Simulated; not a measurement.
**ZrVF$_{6}$: which magnetic order is lowest?**

```yaml
crystal:
  lattice:
    - [0.00000, 8.12100, 8.12100]
    - [4.06050, 0.00000, 4.06050]
    - [4.06050, 4.06050, 0.00000]
  atoms:
    - { symbol: Zr, position: [0.00000, 0.00000, 0.00000] }
    - { symbol: V, position: [0.25000, 0.50000, 0.50000] }
    - { symbol: F, position: [0.12287, 0.75425, 0.24575] }
    - { symbol: F, position: [0.12287, 0.75425, 0.75425] }
    - { symbol: F, position: [0.37712, 0.24575, 0.75425] }
    - { symbol: F, position: [0.37712, 0.24575, 0.24575] }
    - { symbol: F, position: [0.12287, 0.24575, 0.75425] }
    - { symbol: F, position: [0.37712, 0.75425, 0.24575] }
    - { symbol: Zr, position: [0.50000, 0.00000, 0.00000] }
    - { symbol: V, position: [0.75000, 0.50000, 0.50000] }
    - { symbol: F, position: [0.62287, 0.75425, 0.24575] }
    - { symbol: F, position: [0.62287, 0.75425, 0.75425] }
    - { symbol: F, position: [0.87712, 0.24575, 0.75425] }
    - { symbol: F, position: [0.87712, 0.24575, 0.24575] }
    - { symbol: F, position: [0.62287, 0.24575, 0.75425] }
    - { symbol: F, position: [0.87712, 0.75425, 0.24575] }
```

Computed with plane-wave PAW DFT: PBE, 420 eV cutoff, 3×6×6 Γ-centred mesh, fermi-dirac occupations of width 0.050 eV. The atoms are fixed and numbered as listed; spin is collinear, without spin-orbit coupling.

Different starts of the self-consistent cycle ended in different solutions. Their moments in μB:

| state | V2 | V10 | other atoms together | size of the net moment a cell |
| --- | --- | --- | --- | --- |
| A | 2.17 | -2.17 | 0.00 | 0.00 |
| B | 0.00 | 0.00 | 0.00 | 0.00 |
| C | 2.18 | 2.18 | 0.18 | 6.00 |

Site moments are taken in small spheres that don't touch (radius about 0.4 of the atom's shortest bond), so those of the magnetic atoms read low, and they needn't add up to the net moment. State B was run without spin polarisation.

Question: What is the order in energy at zero smearing?

Answer: State A (antiparallel, compensated) is lowest; C (parallel moments) lies 1.2 meV above it, B (without moments) lies 221 meV above it, all counted an atom of the cell.

Question: Compare the parallel order C with the antiparallel order A.

Answer: Between C and A the moments keep their size (2.18 against 2.17 μB in the mean), so the difference mostly measures the exchange between the flipped sites: the antiparallel order gains 9 meV for each V atom. The nearest flipped pair stands 5.74 Å apart. No flipped pair shares an anion, so the coupling runs over more than one atom.

Question: What does magnetism gain here?

Answer: 221 meV an atom of the cell, or 1771 meV for each V atom, against state B, which has none. A run without spin would miss this and give wrong energies and forces. That state isn't the paramagnet, which keeps its moments, so this is no ordering energy.

The cell is that of a Crystallography Open Database entry, unchanged but doubled along one cell vector so that moments can oppose.

Caveats: only orders that fit this cell and collinear spins were tried, so the true order may need a larger cell or canted moments; atoms and cell are not relaxed, and each state would relax in its own way; semilocal functionals without U often misplace the states of 3d oxides, halides and chalcogenides; the k mesh is coarse, so differences of a few meV are uncertain where a state is a metal; one start a pattern, so a lower state of the same pattern may exist; the nearest magnetic atoms form triangles, which frustrates antiparallel coupling, so the true order may be non-collinear or need another cell; the atoms stand off equilibrium, with forces up to 0.7 eV/Å.
